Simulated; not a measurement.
The system is CaMn2P2.

```
CELL_PARAMETERS angstrom
3.79455 0.00000 0.00000
-1.89728 3.28618 0.00000
0.00000 0.00000 6.78174
ATOMIC_POSITIONS crystal
Mn 0.66667 0.33333 0.38335
Mn 0.33333 0.66667 0.61665
Ca 0.00000 0.00000 0.00000
P 0.33333 0.66667 0.28199
P 0.66667 0.33333 0.71801
```

The cell is a database's computed one.

```yaml
Program: an electronic-structure code
Task: relaxation of cell and atoms
Functional: PBEsol
Dispersion: D3(BJ)
Potentials_or_basis: built-in PAW
Cutoff: "420 eV (not typed: the program's choice for these potentials)"
k_mesh: 8 × 8 × 4
Occupations: fermi-dirac, width 0.05 eV
Spin: collinear spin, ferromagnetic start
Starting_moments: "[4.0, 4.0, 0.0, 0.0, 0.0] μB"
```

At the start: volume 16.91 Å³/atom.

Task: How do energy, volume and symmetry change on relaxing?

Result: It ends after 7 steps and the volume is 15.56 Å³/atom (-8.0 %); space group P-3m1 (No. 164, to 0.05 Å); moment 3.26 μB per cell.

Step by step:
```tsv
step	energy change (eV)	largest force (eV/Å)	volume (Å³)
1	0.0000	0.3157	84.57
2	-0.1450	0.5818	77.67
3	-0.1864	0.1505	77.80
4	-0.1890	0.0400	77.86
5	-0.1894	0.0150	77.80
6	-0.1894	0.0005	77.79
7	-0.1886	0.0006	77.79
```

Final structure:
```yaml
crystal:
  lattice:
    - [3.69007, 0.00000, 0.00000]
    - [-1.84504, 3.19570, 0.00000]
    - [0.00000, 0.00000, 6.59622]
  atoms:
    - { symbol: Mn, position: [0.66667, 0.33333, 0.38259] }
    - { symbol: Mn, position: [0.33333, 0.66667, 0.61741] }
    - { symbol: Ca, position: [0.00000, 0.00000, 0.00000] }
    - { symbol: P, position: [0.33333, 0.66667, 0.28082] }
    - { symbol: P, position: [0.66667, 0.33333, 0.71918] }
```

Caveat: the plane-wave basis is chosen anew once the cell has moved, so the energies of steps on either side of that aren't comparable; only a ferromagnetic start was run, and an antiferromagnetic order may lie lower in energy; pairwise dispersion overbinds metals, which lowers pressure and volume; the PAW data sets come from PBE, with cores solved anew for the run's functional, which leaves a small shift of forces and pressure.

Run time: the PBEsol+D3(BJ) cell relaxation behind this (5 atoms in its input) took 3.2 min (wall time) on 2 threads of Intel Xeon at 2.5 GHz (Skylake/Cascade Lake), with a peak memory of 0.53 GiB. The command was `dft run input.yaml --threads 2 --pin off --max-ram 5632MiB --backend cpu --events-out ev --progress --plain --runs-dir out`. The host was shared, and the program was a development build.
